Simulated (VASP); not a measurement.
From VASP inputs to the unnamed code: Cd₂TeSe (strained database structure)

INCAR

```
LCHARG = .FALSE.
NSW = 0
SIGMA = 0.02
LASPH = .TRUE.
LREAL = .FALSE.
ISIF = 2
NELM = 120
EDIFF = 1E-7
ENCUT = 520
ISMEAR = -1
IBRION = -1
LWAVE = .FALSE.
GGA = PE
PREC = Accurate
NBANDS = 26
```

KPOINTS

```
KPOINTS created by Atomic Simulation Environment
0
Gamma
6 6 4
0 0 0
```

KPOINTS_OPT

```
special points
6
Reciprocal
0.0000000000 0.0000000000 0.0000000000 1
0.0000000000 0.5000000000 0.0000000000 1
0.5000000000 0.5000000000 0.0000000000 1
0.0000000000 0.0000000000 0.5000000000 1
0.0000000000 0.5000000000 0.5000000000 1
0.5000000000 0.5000000000 0.5000000000 1
```

POSCAR

```
Cd Te Se
 1.0000000000000000
     4.6597373391000003    0.0000000000000000    0.0000000000000000
     0.0000000000000000    4.6597373391000003    0.0000000000000000
     0.0000000000000000    0.0000000000000000    5.9749133093999998
 Cd  Te  Se
   2   1   1
Cartesian
  2.3298686695500002  0.0000000000000000  4.5957203953875059
 -0.0000000000000000  2.3298686695500002  1.3791929140124934
 -0.0000000000000000  0.0000000000000000  2.9874566546999994
  2.3298686695500002  2.3298686695500002  0.0000000000000000
```

VASP ran with the recommended PBE PAW datasets (36 valence electrons in the cell).

**Question.** Write an unnamed-code input for this cell and level of theory.

**Answer.** 

```yaml
crystal:
  lattice:
    - [4.6597373391, 0.0, 0.0]
    - [0.0, 4.6597373391, 0.0]
    - [0.0, 0.0, 5.9749133094]
  atoms:
    - { symbol: Cd, position: [0.5, 0.0, 0.769169385] }
    - { symbol: Cd, position: [0.0, 0.5, 0.230830615] }
    - { symbol: Te, position: [0.0, 0.0, 0.5] }
    - { symbol: Se, position: [0.5, 0.5, 0.0] }
kpoints:
  mp_grid: { grid: [6, 6, 4] }
  band_path:
    path:
      - [0.0, 0.0, 0.0]
      - [0.0, 0.5, 0.0]
      - [0.5, 0.5, 0.0]
      - [0.0, 0.0, 0.5]
      - [0.0, 0.5, 0.5]
      - [0.5, 0.5, 0.5]
    npoints: 1
hamiltonian:
  xc: pbe
scf:
  occupations: { method: fermi_dirac, width: 0.02 }
  n_extra_bands: 5
output:
  forces: true
  stress: true
  eigenvalues: true
  write_density: true
  write_potential: true
  elf: true
  volumetric_format: npy
```

Other inputs would serve too.

```
                                VASP    unnamed
gap between bands v and c    0.33 eV    0.33 eV
         least direct gap    0.33 eV    0.33 eV
                 pressure    0.6 GPa    0.4 GPa
            largest force  0.03 eV/Å  0.02 eV/Å
```

Datasets and cutoffs are each program's own. VASP's cell holds 36 valence electrons and the unnamed code's 72. The unnamed code's stress includes a Pulay correction; VASP's doesn't.

The PBE single point behind this (4 atoms in its input) took 96 s of wall time on one MPI rank of Intel Xeon Platinum 8488C. Command: `mpirun -np 1 vasp_std`. The host was shared, so the time is rough.
